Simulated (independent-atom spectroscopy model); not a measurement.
Data sheet for SrHN from an independent-atom model

Density 4.084 g/cm³ (from a DFT-relaxed cell); formula mass 103 g/mol; mass fractions Sr 85.4 %, H 1.0 %, N 13.6 %.

**X-ray optical constants.** With n = 1 − δ + iβ, δ and β are computed by summing Henke factors over the formula unit; they are rough near edges. The attenuation length counts photoabsorption alone, and no critical angle is given where β exceeds 0.3 δ.

| hν (eV) | δ | β | attenuation length (μm) | critical angle (°) |
| --- | --- | --- | --- | --- |
| 692 | 1.305e-03 | 4.603e-04 | 0.310 | – |
| 738 | 1.163e-03 | 3.757e-04 | 0.356 | – |
| 1253.6 | 4.083e-04 | 6.460e-05 | 1.22 | 1.64 |
| 1360 | 3.436e-04 | 4.879e-05 | 1.49 | 1.50 |
| 2293.2 | 1.227e-04 | 4.628e-05 | 0.930 | – |
| 4190 | 4.347e-05 | 5.359e-06 | 4.39 | 0.534 |
| 4510.8 | 3.755e-05 | 4.087e-06 | 5.35 | 0.496 |
| 5414.7 | 2.602e-05 | 2.081e-06 | 8.76 | 0.413 |
| 6930.3 | 1.579e-05 | 8.310e-07 | 17.1 | 0.322 |
| 12398.4 | 4.815e-06 | 9.363e-08 | 85.0 | 0.178 |

The total electron density is 1.10 per Å³.

**Electron-excited X-ray lines.** Simulated for a thin foil from relativistic binary-encounter-Bethe cross sections with tabulated yields, Coster-Kronig feeding and branching; no absorption or detector response. Only a fixed set of main lines is modelled (Kα, Kβ; from Sc Lℓ, Lη, Lα, Lβ1-4,6,15, Lγ1-3; from Gd Mα and Mβ, which are rough), and Siegbahn partners within 80 eV are merged at their weighted mean. Lines under 0.5 % are left out.

Conditions: 300 keV beam, spectrum up to 20 keV.

| energy (keV) | assignment | relative intensity |
| --- | --- | --- |
| 0.392 | N Kα1,2 | 41.7 |
| 1.582 | Sr Lℓ | 4.0 |
| 1.649 | Sr Lη | 1.5 |
| 1.806 | Sr Lα1,2 | 100.0 |
| 1.872 | Sr Lβ1 | 43.0 |
| 1.902 | Sr Lβ6 | 0.59 |
| 1.943 | Sr Lβ3,4 | 6.0 |
| 2.196 | Sr Lγ2,3 | 0.76 |
| 14.142 | Sr Kα1,2 | 63.7 |
| 15.832 | Sr Kβ1,3 | 10.1 |
| 16.085 | Sr Kβ2 | 1.3 |

**Photoelectron survey.** Simulated without chemical shifts from Dirac-Slater cross sections, dipole angular factors and TPP-2M paths; analyser transmission is flat. The TPP-2M gap parameter is set to 0, which shortens the paths if the solid is an insulator. Listed are full shells bound by more than 14 eV, with kinetic energy above 150 eV and area above 1 % of the strongest (a doublet is listed only if both partners pass the cuts on binding and kinetic energy, and then whole if its stronger partner passes 1 %); Auger lines and the 2s levels of N, O and F are left out, and shallow levels are bands in real solids.

Conditions: photon energy 1486.7 eV, 54.7° between source and analyser.

```
binding energy (eV)  assignment  relative intensity
               20.1    Sr 4p3/2                13.4
               21.6    Sr 4p1/2                 7.0
               38.9       Sr 4s                 7.6
              134.2    Sr 3d5/2                73.4
              136.0    Sr 3d3/2                50.5
              270.0    Sr 3p3/2               100.0
              280.3    Sr 3p1/2                51.2
              358.7       Sr 3s                40.7
              401.6        N 1s                37.5
```

**X-ray fluorescence.** Simulated primary fluorescence of a thick homogeneous sample (Sherman equation, xraylib cascade cross sections); no secondary enhancement or detector response. Only a fixed set of main lines is modelled (Kα, Kβ; from Sc Lℓ, Lη, Lα, Lβ1-4,6,15, Lγ1-3; from Gd Mα and Mβ, which are rough), and Siegbahn partners within 80 eV are merged at their weighted mean. Lines under 1 keV or 0.3 % are left out.

Conditions: 8.048 keV photons, incidence 90°, take-off 30° from the surface.

```
energy (keV)  assignment  relative intensity  depth (μm)
       1.582       Sr Lℓ                 2.9         1.0
       1.649       Sr Lη                 1.3         1.1
       1.806    Sr Lα1,2               100.0         1.4
       1.872      Sr Lβ1                52.0         1.5
       1.902      Sr Lβ6                0.66         1.6
       1.943    Sr Lβ3,4                 3.8        0.48
       2.196    Sr Lγ2,3                0.48        0.48
```

The depth is the 1/e sampling depth of each line in this geometry.
